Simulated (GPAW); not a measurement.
Runs of GPAW 26.7.0 on MnS. Symmetry: Fm-3m, No. 225, cubic system. The conventional cell has a = 5.209 Å, b = 5.209 Å, c = 5.209 Å, α = 90.00°, β = 90.00°, γ = 90.00°. Mn (site symmetry m-3m) is surrounded by 6 S at 2.60 Å. S (site symmetry m-3m) has 6 Mn at 2.60 Å as nearest neighbours. 

```csv
task,level,potentials or basis,U,cell,k mesh,smearing,eigensolver,optimizer,fmax,max steps,convergence,gap on the mesh (eV),pressure (GPa),moment (μB)
relaxation of cell and atoms,BLYP+D3(BJ),"PAW data sets generated in the run's folder for this functional, pw",-,relaxed,9 × 9 × 9,fermi-dirac 0.05 eV,davidson,LBFGS,0.05 eV/Å,40,density=1e-05 forces=0.0001,none,-0.5,4.11
hyperfine couplings,LDA,"the program's PAW data sets (release 1.2.1) made for this functional, other valence, pw",-,as given,9 × 9 × 9,fermi-dirac 0.05 eV,-,-,-,-,-,none,(b),(a)
single point,PBE,"GPAW PAW data sets (gpaw-data 1.2.1), pw",-,as given,9 × 9 × 9,gaussian 0.025 eV,-,-,-,-,-,none,-2.9,4.70
single point,PBE,"GPAW PAW data sets (gpaw-data 1.2.1), pw",-,as given,9 × 9 × 9,gaussian 0.026 eV,-,-,-,-,-,none,-2.9,4.70
hyperfine couplings,WC+U,"PAW data sets generated in the run's folder for this functional, pw",Mn d U = 1 eV,as given,9 × 9 × 9,fermi-dirac 0.05 eV,-,-,-,-,-,none,-3.3,4.86
single point,PBE,"GPAW PAW data sets (gpaw-data 1.2.1), pw",-,as given,9 × 9 × 9,gaussian 0.029 eV,-,-,-,-,-,none,-2.9,4.70
single point,PBE,"GPAW PAW data sets (gpaw-data 1.2.1), pw",-,as given,9 × 9 × 9,gaussian 0.011 eV,-,-,-,-,-,none,-2.7,4.72
```

Alike in all rows: spin collinear, ferromagnetic start; cutoff (eV) 600.

Estimate the missing entries.

(a) 4.56; (b) -11.9.

Caveats: a cell with one magnetic atom can't hold antiferromagnetic order, which such compounds often take; semilocal functionals often make such compounds metallic where correlation or magnetic order opens a gap, which also shifts bond lengths (some runs); the dipolar part lacks the spin inside other atoms' spheres (some runs); each step starts from the last one's moments, so a moment once lost doesn't come back (some runs); the real-space grid changes only in steps as the cell moves (some runs); pairwise dispersion overbinds metals, which lowers pressure and volume (some runs).

A k mesh can miss the band edges.

A gap of «none» marks a metal or a gap under the smearing width.

Not every run made on this cell is shown here.

Cost: 7 timed runs behind this (inputs of 2 atoms) needed 29 s to 13 min of wall time each (median 45 s), on one thread of AMD EPYC 7B13 (Zen 3) or Arm Neoverse V1. Of these: PBE single point (4 runs), 44 to 49 s each; BLYP+D3(BJ) cell relaxation, 13 min. Each time covers all that its run computed. The hosts were shared, so the times are rough.
